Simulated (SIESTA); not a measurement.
Crystal: MnPt3.

```
CELL_PARAMETERS angstrom
3.90000 0.00000 0.00000
0.00000 3.90000 0.00000
0.00000 0.00000 3.90000
ATOMIC_POSITIONS crystal
Pt 0.50000 0.50000 0.00000
Pt 0.50000 0.00000 0.50000
Pt 0.00000 0.50000 0.50000
Mn 0.00000 0.00000 0.00000
```

* Program: SIESTA 5.4.2
* Task: single point
* Functional: PBEsol
* Potentials or basis: PseudoDojo 0.4 standard (PBEsol files)
* Basis: DZP (energy shift 0.003 Ry; two zetas on semicore shells)
* Grid cutoff: 800 Ry
* Energy shift: 0.003 Ry
* k mesh: 7 × 7 × 7
* Occupations: fermi-dirac, width 0.05 eV
* Spin: collinear spin, ferromagnetic start
* Starting moments: [0.0, 0.0, 0.0, 4.0] μB

On this cell: pressure -3.6 GPa; largest force zero by symmetry; net moment 4.21 μB per cell; site moments Pt +0.04; Mn +4.09 μB; band gap on the k mesh none (metal or under the smearing width).

The same run follows on a disturbed copy (atoms moved at random, drawn with an rms of 0.05 Å):

```
Pt Mn
1.0
     3.90000    0.00000    0.00000
     0.00000    3.90000    0.00000
     0.00000    0.00000    3.90000
Pt Mn
3 1
Direct
  0.50508 0.49345 0.00350
  0.50341 0.98534 0.50385
  0.99407 0.50138 0.50788
  0.99933 0.99459 0.01208
```

**Question.** What changes?

**Answer.** The energy (extrapolated to zero smearing) moves by +10.3 meV/atom; pressure -3.0 GPa; largest force 0.938 eV/Å; net moment 4.21 μB per cell; site moments Pt +0.04; Mn +4.09 μB; band gap on the k mesh none (metal or under the smearing width).

Forces on the atoms (eV/Å):
```
Pt  -0.454 -0.282  0.150
Pt  -0.387  0.816  0.099
Pt   0.691 -0.629 -0.076
Mn   0.150  0.094 -0.174
```

Stress tensor (GPa, compression positive):
```
-2.93 -0.27 -0.12
-0.27 -3.05 -0.06
-0.12 -0.06 -3.06
```

Caveats: short orbitals over semicore shells can move pressures by several GPa; the basis of atomic orbitals isn't converged, which shifts pressures, moduli and gaps.

Of two timed runs behind this (PBEsol single point; inputs of 4 atoms), the shorter needed 5.4 min of wall time and the longer 6 min, on one thread of AMD EPYC 7R43 (Zen 3). Launch command of the longer: `siesta MnPt3.fdf > MnPt3.out 2>&1`. The hosts were shared with other jobs.
